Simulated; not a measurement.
## TiSi (Amm2): energy against the cell's spin moment

```
Ti Si
1.0
     3.79895    0.00000    0.00000
     0.00000    1.80670    2.13948
     0.00000   -1.80670    2.13948
Ti Si
1 1
Direct
  0.00000 0.04484 0.04484
  0.50000 0.55666 0.55666
```

The source of the geometry is a structure from the Materials Project; atoms and cell stay fixed.

Settings: PBE, 8×10×10 k mesh, Fermi–Dirac smearing of 0.05 eV. PAW means the program on its default frozen-core files; LAPW is all-electron LAPW. Site moments are integrated in spheres about the atoms, whose radii differ between the methods. Start moments of the first PAW run (μB): Ti1 1.

Each run fixes M = N↑ − N↓ with two Fermi levels; the holding field B = (E_F↑ − E_F↓)/2μB is the slope of the free energy against M over μB. Energies count from each method's free run. The held moment starts spread evenly over Ti1.

The free PAW run: The moments died out: the run ends unmagnetised.

| M (μB/cell) | ΔF PAW (meV/cell) | ΔF LAPW (meV/cell) | B, PAW (T) | largest site moment, PAW (μB) | pressure, PAW (GPa) |
| --- | --- | --- | --- | --- | --- |
| 0.00 | 0.0 | 0.0 | – | 0.00 | -0.1 |
| 0.10 | +3.6 | +3.6 | +1218 | 0.06 | -0.1 |
| 0.20 | ? | – | ? | 0.13 | -0.1 |
| 0.35 | +37.6 | +37.6 | +3290 | 0.22 | 0.1 |
| 0.50 | +71.1 | +71.1 | +4458 | 0.32 | 0.4 |
| 0.75 | +147.6 | – | +6012 | 0.48 | 1.2 |
| 1.00 | +244.5 | +244.4 | +7307 | 0.65 | 2.1 |
| 1.40 | +436.7 | – | +9350 | 0.93 | 3.9 |

Q: What belongs in the row "0.20", column "ΔF PAW (meV/cell)"?

A: +13.6.

Q: Give the missing entry: row "0.20", column "B, PAW (T)".

A: +2208.

Q: The unpolarised density of states at the Fermi level, averaged over the smearing, is 0.96 states/eV per cell. What Stoner enhancement follows from the smallest held moment?

A: S = M/(μB·B·N) = 0.10/(0.0705 eV × 0.96/eV) ≈ 1.5, so I·N/2 ≈ 0.32; the Stoner criterion for ferromagnetism asks for 1. On this mesh S is a rough figure.

Q: Check μB·B = dF/dM between M = 0.35 and 0.50 μB with the PAW numbers.

A: ΔF/ΔM = +33.5 meV / 0.15 = +223.4 meV per μB, which is +3859 T with μB = 0.05788 meV/T. The mean of the two holding fields is +3874 T. The slope equals the mean of B over the step, so the two agree where B(M) is nearly straight between its ends, and here they lie within a tenth of each other.

Separate runs put a uniform field on the spins (g = 2):

```tsv
field (T)	M PAW (μB/cell)	M LAPW (μB/cell)
200	0.016	0.016
1000	0.081	0.081
3000	0.308	0.308
```

The runs typed with the search for lower states off end where their start leads. These are results for the start and cell typed. The real compound can order otherwise, in a larger cell, or not at all, since semilocal functionals at zero temperature often overstate magnetism.

Time and hardware: 22 timed runs behind this (inputs of 2 atoms) took 6.1 s to 2 min of wall time each (median 27 s), on one thread of Arm Neoverse V1. Launch command: `dft run input.yaml --threads 1 --pin off --max-ram 3072MiB --backend cpu --events-out ev --progress --plain --runs-dir out`. The hosts were shared, so the times are rough. The program was a development build.
